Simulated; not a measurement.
# Co3Sn2S2 (R-3m): equation of state

The task here is to estimate one member of a computed series from the others.

Computed with an electronic-structure code (DFT PBE, scalar-relativistic, plane waves, PAW, unless a step's input says otherwise).

**The starting structure**

It takes space group R-3m (No. 166, trigonal). Conventional cell: a = 5.391 Å, b = 5.391 Å, c = 13.165 Å, α = 90.00°, β = 90.00°, γ = 120.00°. Co (site symmetry 2/m) has 2 S at 2.16 Å as nearest neighbours. Sn (site symmetry -3m) is surrounded by 6 Co at 2.70 Å and 2 S at 2.89 Å. Around Sn (site symmetry -3m) lie 6 Co at 2.69 Å. Around S (site symmetry 3m) lie 3 Co at 2.16 Å and 1 Sn at 2.89 Å.

Structure file:

```
Co Sn S
1.0
     2.69563    1.55632    4.38829
    -2.69563    1.55632    4.38829
     0.00000   -3.11265    4.38829
Co Sn S
3 2 2
Direct
  0.00000 0.00000 0.50000
  0.50000 0.00000 0.00000
  0.00000 0.50000 0.00000
  0.50000 0.50000 0.50000
  0.00000 0.00000 0.00000
  0.28038 0.28038 0.28038
  0.71962 0.71962 0.71962
```

An earlier run at PBE left this cell at 15.780 Å³/atom and 0.00 GPa (8×8×8 mesh).

Volume factors to run: 0.980, 1.020, 0.960, 1.040.

The first run:

Contents of input.yaml:

```yaml
crystal:
  lattice:
    - [2.6775398752, 1.5458783677, 4.3588396464]
    - [-2.6775398752, 1.5458783677, 4.3588396464]
    - [0.0, -3.0917567355, 4.3588396464]
  atoms:
    - { symbol: Co, position: [0.0, 0.0, 0.5], spin: 0.39 }
    - { symbol: Co, position: [0.5, 0.0, 0.0], spin: 0.39 }
    - { symbol: Co, position: [0.0, 0.5, 0.0], spin: 0.39 }
    - { symbol: Sn, position: [0.5, 0.5, 0.5] }
    - { symbol: Sn, position: [0.0, 0.0, 0.0] }
    - { symbol: S, position: [0.2803836252, 0.2803836252, 0.2803836252] }
    - { symbol: S, position: [0.7196163748, 0.7196163748, 0.7196163748] }
basis:
  ecutwfc: 420
  ecutrho_ratio: 4
kpoints:
  mp_grid: { grid: [8, 8, 8] }
hamiltonian:
  xc: pbe
scf:
  occupations: { method: gaussian, width: 0.05 }
output:
  forces: true
  stress: true
  eigenvalues: true
  populations: true
magnetization:
  spin_polarized: true
relax:
  f_tol: 0.01
  max_steps: 40
  cell: { stress_tol: 0.1, fix: [volume] }
```

On the command line:

```console
dft run input.yaml --threads 4 --pin off --max-ram 10240MiB --backend cpu --events-out ev --progress --plain --runs-dir out
```

Steps of the session up to this table: Volume × 0.980; Volume × 1.020; Volume × 0.960; At 1.040 of the relaxed volume.

One of the session's tables, all rows but one given; the rest of the session is left out.

```
volume (Å³/atom)  energy (meV/atom)  pressure (GPa)  moment of atom 1 (μB)
          15.149               8.68            4.61                   0.35
          15.464               2.07            2.17                   0.35
          15.780               0.00            0.00                   0.36
          16.096                  ?               ?                      ?
          16.411               7.37           -3.57                   0.37
```

**Question.** Estimate the row for volume (Å³/atom) = 16.096.

Worked estimate for «energy (meV/atom)». A straight line through the neighbours (15.780, 0.00) and (16.411, 7.37) gives 0.00 + (7.37 − 0.00) × (16.096 − 15.780) / (16.411 − 15.780) = 3.69; a parabola fitted to 3 rows on both sides gives 1.77.

The run gave: energy (meV/atom): 1.93; pressure (GPa): -1.90; moment of atom 1 (μB): 0.36. In «energy (meV/atom)» the line misses by +1.76 and the parabola by -0.16.

volume (Å³/atom), energy (meV/atom) and a bar:
```
    15.15        8.7 ##############################
    15.46        2.1 #######
    15.78        0.0 
    16.10        1.9 #######
    16.41        7.4 #########################
```

Caveats from the session: Spin–orbit coupling is left out, though the cell holds Sn; it can open a gap where p bands cross. Warnings in the runs' records: stability check not made.

Cost: 5 of the runs behind this (inputs of 7 atoms) needed 70 to 94 s of wall time each (median 75 s), on 4 threads of Arm Neoverse V1. The hosts were shared, and the program was a development build.
